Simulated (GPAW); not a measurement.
# MoS2 (P-3m1) in GPAW: relaxation of cell and atoms with RPBE

Aim: the relaxation of cell and atoms of MoS2 with RPBE.

All numbers are computed with GPAW 26.7.0; they aren't measurements. Logs are shortened: lines on timing, memory, paths and dates and some standing lists are left out, and cuts for length are marked. The log counts tension as positive stress, the text compression.

## 1. The crystal as given

Symmetry: P-3m1, No. 164, trigonal system. The conventional cell has a = 3.227 Å, b = 3.227 Å, c = 6.312 Å, α = 90.00°, β = 90.00°, γ = 120.00°. Around Mo (site symmetry -3m) lie 6 S at 2.42 Å. Around S (site symmetry 3m) lie 3 Mo at 2.42 Å.

Measurements of this composition are mostly on another form, of space group No. 194.

## 2. Relaxation of cell and atoms, RPBE

File run.py:

```python
from ase.filters import FrechetCellFilter
from ase.io import read, write
from ase.optimize import BFGS
from gpaw import GPAW, PW

atoms = read('MoS2.xyz')

calc = GPAW(mode=PW(600),
            xc='RPBE',
            kpts={'size': (9, 9, 4), 'gamma': True},
            occupations={'name': 'fermi-dirac', 'width': 0.05},
            nbands=25,
            convergence={'density': 1e-05, 'forces': 0.0001},
            maxiter=150,
            txt='gpaw.txt')
atoms.calc = calc
opt = BFGS(FrechetCellFilter(atoms), trajectory='relax.traj', logfile='-')
done = opt.run(fmax=0.02, steps=100)
calc.write('gs.gpw')
write('result.traj', atoms)
print('Converged:', done)
print('Cell:', atoms.cell.cellpar().round(4))
print('Volume:', round(atoms.get_volume(), 4))
print(atoms.get_scaled_positions().round(5))
```

File MoS2.xyz:

```xyz
3
Lattice="3.2274645616 0.0000000000 0.0000000000 -1.6137322808 2.7950663001 0.0000000000 0.0000000000 0.0000000000 6.3124734200" Properties=species:S:1:pos:R:3 pbc="T T T"
Mo     0.0000000000      0.0000000000      3.1562367100
S      1.6137322810      0.9316887666      4.7007769989
S     -0.0000000002      1.8633775335      1.6116964211
```

Potentials or basis: the program's PAW data sets (release 1.2.1) made for this functional, pw.

Command:

```
$ OMP_NUM_THREADS=1 python run.py
```

gpaw.txt:

```text
__  _  _
 | _ |_)|_||  |
 |__||  | ||/\| - 26.7.0

Input parameters:
  mode=PW(ecut=600.0),
  convergence={'density': 1e-05, 'forces': 0.0001},
  kpts=MonkhorstPack(size=(9, 9, 4), gamma=True),
  maxiter=150,
  nbands=25,
  occupations=Occupations(name='fermi-dirac', width=0.05),
  xc=XC(name='RPBE')

Diagonalizing LCAO Hamiltonian
Converting LCAO to pw mode

            S

       Mo
         S

Atoms  # Å, Bohr magnetons
|   | symbol |         x |        y |        z |    initial magnetic moments |
|---|--------|-----------|----------|----------|-----------------------------|
| 0 |     Mo |  0.000000 | 0.000000 | 3.156237 | ( 0.0000,  0.0000,  0.0000) |
| 1 |      S |  1.613732 | 0.931689 | 4.700777 | ( 0.0000,  0.0000,  0.0000) |
| 2 |      S | -0.000000 | 1.863378 | 1.611696 | ( 0.0000,  0.0000,  0.0000) |

Unit cell  # Å
| periodic |         x |        y |        z |  lengths |     angles |
|----------|-----------|----------|----------|----------|------------|
|      yes |  3.227465 | 0.000000 | 0.000000 | 3.227465 |  90.000000 |
|      yes | -1.613732 | 2.795066 | 0.000000 | 3.227465 |  90.000000 |
|      yes |  0.000000 | 0.000000 | 6.312473 | 6.312473 | 120.000000 |

Number of symmetries: 12
Symmetry operations  # r_c * U_cc + t_c -> r_c
|    | kind |            matrix            |
|----|------|------------------------------|
|  0 |  σ   |  1, 1, 0,  0,-1, 0,  0, 0, 1 |
|  1 |  S6  |  1, 1, 0, -1, 0, 0,  0, 0,-1 |
|  2 |  E   |  1, 0, 0,  0, 1, 0,  0, 0, 1 |
|  3 |  C2  |  1, 0, 0, -1,-1, 0,  0, 0,-1 |
|  4 |  C2  |  0, 1, 0,  1, 0, 0,  0, 0,-1 |
|  5 |  C3  |  0, 1, 0, -1,-1, 0,  0, 0, 1 |
|  6 |  S6  |  0,-1, 0,  1, 1, 0,  0, 0,-1 |
|  7 |  σ   |  0,-1, 0, -1, 0, 0,  0, 0, 1 |
|  8 |  σ   | -1, 0, 0,  1, 1, 0,  0, 0, 1 |
[... 383 lines left out ...]
SCF iterations
|iter     | |      energy | eigst |  dens |force |
|---------|-|-------------|-------|-------|------|
|iter:   1| |  -20.057573 | -1.91 |       |      |
|iter:   2| |  -20.036697 | -3.69 | -1.79 |      |
|iter:   3| |  -20.015623 | -3.27 | -1.95 |      |
|iter:   4| |  -20.012432 | -3.97 | -2.34 |      |
|iter:   5| |  -20.011949c| -4.58 | -2.71 |      |
|iter:   6| |  -20.011966c| -5.49 | -3.08 |      |
|iter:   7| |  -20.011972c| -6.70 | -3.72 |      |
|iter:   8| |  -20.011974c| -7.27 | -4.07 |      |
|iter:   9| |  -20.011974c| -8.22c| -5.11c|      |
|iter:  10| |  -20.011974c| -8.72c| -5.59c|-3.81 |
|iter:  11| |  -20.011974c| -9.24c| -6.50c|-4.36c|
[... 1550 lines left out ...]
| 2 |      S | -0.000000 | 1.873830 | 2.309203 | ( 0.0000,  0.0000,  0.0000) |

Unit cell  # Å
| periodic |         x |        y |        z |  lengths |     angles |
|----------|-----------|----------|----------|----------|------------|
|      yes |  3.245569 | 0.000000 | 0.000000 | 3.245569 |  90.000000 |
|      yes | -1.622784 | 2.810745 | 0.000000 | 3.245569 |  90.000000 |
|      yes |  0.000000 | 0.000000 | 7.753144 | 7.753144 | 120.000000 |

Number of symmetries: 12
Symmetry operations  # r_c * U_cc + t_c -> r_c
|    | kind |            matrix            |
|----|------|------------------------------|
|  0 |  σ   |  1, 1, 0,  0,-1, 0,  0, 0, 1 |
|  1 |  S6  |  1, 1, 0, -1, 0, 0,  0, 0,-1 |
|  2 |  E   |  1, 0, 0,  0, 1, 0,  0, 0, 1 |
|  3 |  C2  |  1, 0, 0, -1,-1, 0,  0, 0,-1 |
|  4 |  C2  |  0, 1, 0,  1, 0, 0,  0, 0,-1 |
|  5 |  C3  |  0, 1, 0, -1,-1, 0,  0, 0, 1 |
|  6 |  S6  |  0,-1, 0,  1, 1, 0,  0, 0,-1 |
|  7 |  σ   |  0,-1, 0, -1, 0, 0,  0, 0, 1 |
|  8 |  σ   | -1, 0, 0,  1, 1, 0,  0, 0, 1 |
[... 219 lines left out ...]
Atoms  # Å, Bohr magnetons
|   | symbol |         x |        y |        z |    initial magnetic moments |
|---|--------|-----------|----------|----------|-----------------------------|
| 0 |     Mo |  0.000000 | 0.000000 | 3.893961 | ( 0.0000,  0.0000,  0.0000) |
| 1 |      S |  1.621523 | 0.936187 | 5.462182 | ( 0.0000,  0.0000,  0.0000) |
| 2 |      S | -0.000000 | 1.872374 | 2.325740 | ( 0.0000,  0.0000,  0.0000) |

Unit cell  # Å
| periodic |         x |         y |        z |  lengths |     angles |
|----------|-----------|-----------|----------|----------|------------|
|      yes |  3.243046 | -0.000000 | 0.000000 | 3.243046 |  90.000000 |
|      yes | -1.621523 |  2.808561 | 0.000000 | 3.243046 |  90.000000 |
|      yes |  0.000000 |  0.000000 | 7.787922 | 7.787922 | 120.000000 |

Number of symmetries: 12
Symmetry operations  # r_c * U_cc + t_c -> r_c
|    | kind |            matrix            |
|----|------|------------------------------|
|  0 |  σ   |  1, 1, 0,  0,-1, 0,  0, 0, 1 |
|  1 |  S6  |  1, 1, 0, -1, 0, 0,  0, 0,-1 |
|  2 |  E   |  1, 0, 0,  0, 1, 0,  0, 0, 1 |
|  3 |  C2  |  1, 0, 0, -1,-1, 0,  0, 0,-1 |
|  4 |  C2  |  0, 1, 0,  1, 0, 0,  0, 0,-1 |
|  5 |  C3  |  0, 1, 0, -1,-1, 0,  0, 0, 1 |
|  6 |  S6  |  0,-1, 0,  1, 1, 0,  0, 0,-1 |
|  7 |  σ   |  0,-1, 0, -1, 0, 0,  0, 0, 1 |
|  8 |  σ   | -1, 0, 0,  1, 1, 0,  0, 0, 1 |
[... 194 lines left out ...]
No gap
No difference between direct/indirect transitions

Stress tensor  # eV/Ang^3
|        x |        y |         z |
|----------|----------|-----------|
| 0.002606 | 0.000000 |  0.000000 |
| 0.000000 | 0.002606 |  0.000000 |
| 0.000000 | 0.000000 | -0.002769 |

Forces  # eV/Ang
|       x |        y |        z |
|---------|----------|----------|
| 0.00000 |  0.00000 |  0.00000 |  # Mo   0
| 0.00000 |  0.00000 |  0.05907 |  # S    1
| 0.00000 | -0.00000 | -0.05907 |  # S    2
[... 254 lines left out ...]
Atoms  # Å, Bohr magnetons
|   | symbol |         x |        y |        z |    initial magnetic moments |
|---|--------|-----------|----------|----------|-----------------------------|
| 0 |     Mo |  0.000000 | 0.000000 | 3.953757 | ( 0.0000,  0.0000,  0.0000) |
| 1 |      S |  1.612917 | 0.931218 | 5.534166 | ( 0.0000,  0.0000,  0.0000) |
| 2 |      S | -0.000000 | 1.862437 | 2.373348 | ( 0.0000,  0.0000,  0.0000) |

Unit cell  # Å
| periodic |         x |         y |        z |  lengths |     angles |
|----------|-----------|-----------|----------|----------|------------|
|      yes |  3.225835 | -0.000000 | 0.000000 | 3.225835 |  90.000000 |
|      yes | -1.612917 |  2.793655 | 0.000000 | 3.225835 |  90.000000 |
|      yes |  0.000000 |  0.000000 | 7.907513 | 7.907513 | 120.000000 |

Number of symmetries: 12
Symmetry operations  # r_c * U_cc + t_c -> r_c
|    | kind |            matrix            |
|----|------|------------------------------|
|  0 |  σ   |  1, 1, 0,  0,-1, 0,  0, 0, 1 |
|  1 |  S6  |  1, 1, 0, -1, 0, 0,  0, 0,-1 |
|  2 |  E   |  1, 0, 0,  0, 1, 0,  0, 0, 1 |
|  3 |  C2  |  1, 0, 0, -1,-1, 0,  0, 0,-1 |
|  4 |  C2  |  0, 1, 0,  1, 0, 0,  0, 0,-1 |
|  5 |  C3  |  0, 1, 0, -1,-1, 0,  0, 0, 1 |
|  6 |  S6  |  0,-1, 0,  1, 1, 0,  0, 0,-1 |
|  7 |  σ   |  0,-1, 0, -1, 0, 0,  0, 0, 1 |
|  8 |  σ   | -1, 0, 0,  1, 1, 0,  0, 0, 1 |
[... 204 lines left out ...]
Forces  # eV/Ang
|        x |        y |        z |
|----------|----------|----------|
| -0.00000 |  0.00000 |  0.00000 |  # Mo   0
| -0.00000 |  0.00000 |  0.00622 |  # S    1
|  0.00000 | -0.00000 | -0.00622 |  # S    2

# Writing to gs.gpw (mode='')
```

stdout:

```text
Step          Energy          fmax
BFGS:    0      -20.004949        0.675999
BFGS:    1      -20.016388        0.472049
BFGS:    2      -20.024185        0.159093
BFGS:    3      -20.025029        0.132896
BFGS:    4      -20.035150        0.295450
BFGS:    5      -20.049304        0.387648
BFGS:    6      -20.076709        0.329450
BFGS:    7      -20.092720        0.115284
BFGS:    8      -20.093581        0.077834
BFGS:    9      -20.094158        0.072877
BFGS:   10      -20.096073        0.038320
BFGS:   11      -20.096097        0.007787
Converged: True
Cell: [  3.2258   3.2258   7.9075  90.      90.     120.    ]
Volume: 71.2615
[[0.      0.      0.5    ]
 [0.66667 0.33333 0.69986]
 [0.33333 0.66667 0.30014]]
```

Run time: 8.1 min. Hardware: 1 thread of Arm Neoverse V1, shared host; peak memory 0.38 GiB.

Results:

* Free energy: -20.0961 eV
* Relaxed volume: 23.75 Å³/atom
* Relaxed cell: a = 3.226 Å, b = 3.226 Å, c = 7.908 Å, α = 90.00°, β = 90.00°, γ = 120.00°
* Space group after relaxing (to 0.05 Å): P-3m1 (No. 164)
* Energy gained by relaxing: 30.8 meV/atom
* Ionic steps: 12
* Pressure after relaxing: 0.0 GPa
* Largest force after relaxing: 0.006 eV/Å
* Band gap on the k mesh: none (metal or under the smearing width)

Forces on the atoms (eV/Å):
```
Mo   0.000  0.000  0.000
S    0.000  0.000  0.006
S    0.000  0.000 -0.006
```

Step by step:
```csv
step,energy change (eV),largest force (eV/Å),pressure (GPa),volume (Å³)
1,0.0000,0.3901,3.76,56.94
2,-0.0114,0.1903,2.40,57.31
3,-0.0192,0.1087,0.37,57.93
4,-0.0200,0.1311,0.21,58.03
5,-0.0302,0.2868,-1.04,59.34
6,-0.0445,0.3650,-1.83,61.29
7,-0.0724,0.2902,-1.81,65.56
8,-0.0889,0.0041,-0.51,69.96
9,-0.0898,0.0525,-0.22,70.73
10,-0.0904,0.0591,-0.13,70.93
11,-0.0924,0.0306,0.09,71.41
12,-0.0924,0.0062,0.03,71.26
```

Final structure:
```
Mo S
1.0
     3.22583    0.00000    0.00000
    -1.61292    2.79365    0.00000
     0.00000    0.00000    7.90751
Mo S
1 2
Direct
  0.00000 0.00000 0.50000
  0.66667 0.33333 0.69986
  0.33333 0.66667 0.30014
```

Caveat: the real-space grid changes only in steps as the cell moves; the volume moved by over 15 % at a fixed basis, so the end points are rough; this functional lacks dispersion, which binds the layers, so the pressure and a relaxed spacing across them are unreliable, and here the layers came unbound.
